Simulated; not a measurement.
Input and command of a calculation (plane waves; scalar-relativistic PAW potentials unless the input names others):

```yaml
crystal:
  lattice:
    - [2.8621655562, 0.0, 0.0]
    - [0.0, 2.8621655562, 0.0]
    - [0.0, 0.0, 25.0175794467]
  atoms:
    - { symbol: Ni, position: [0.5, 0.5, 0.3036016765] }
    - { symbol: Al, position: [0.0, 0.0, 0.3542950888] }
    - { symbol: Ni, position: [0.5, 0.5, 0.4153054999] }
    - { symbol: Al, position: [0.0, 0.0, 0.470618544] }
    - { symbol: Ni, position: [0.5, 0.5, 0.527658395] }
    - { symbol: Al, position: [0.0, 0.0, 0.5853806791] }
    - { symbol: Ni, position: [0.5, 0.5, 0.6446592828] }
    - { symbol: Al, position: [0.0, 0.0, 0.6984808339] }
basis:
  ecutwfc: 420
kpoints:
  mp_grid: { grid: [12, 12, 1] }
hamiltonian:
  xc: pbesol
scf:
  occupations: { method: gaussian, width: 0.1 }
  max_iter: "yes please"
output:
  forces: true
  eigenvalues: true
efield:
  axis: 3
  dipole_correction: true
  ramp_width: 0.04
```

```bash
dft run input.yaml --threads 1 --pin off --max-ram 2560MiB --backend cpu --events-out ev --progress --plain --runs-dir out
```

Task: Will this input run?

Result: The program refuses it, because of a value of the wrong type (scf.max_iter: not typed → "yes please"). Without that key it is accepted.

Abridged log:
```
Error: YAML parse error: error: line 23 column 13: invalid u64
  --> <input>:23:13
   |
21 | scf:
22 |   occupations: { method: gaussian, width: 0.1 }
23 |   max_iter: "yes please"
   |             ^ invalid u64
24 | output:
25 |   forces: true
   |
```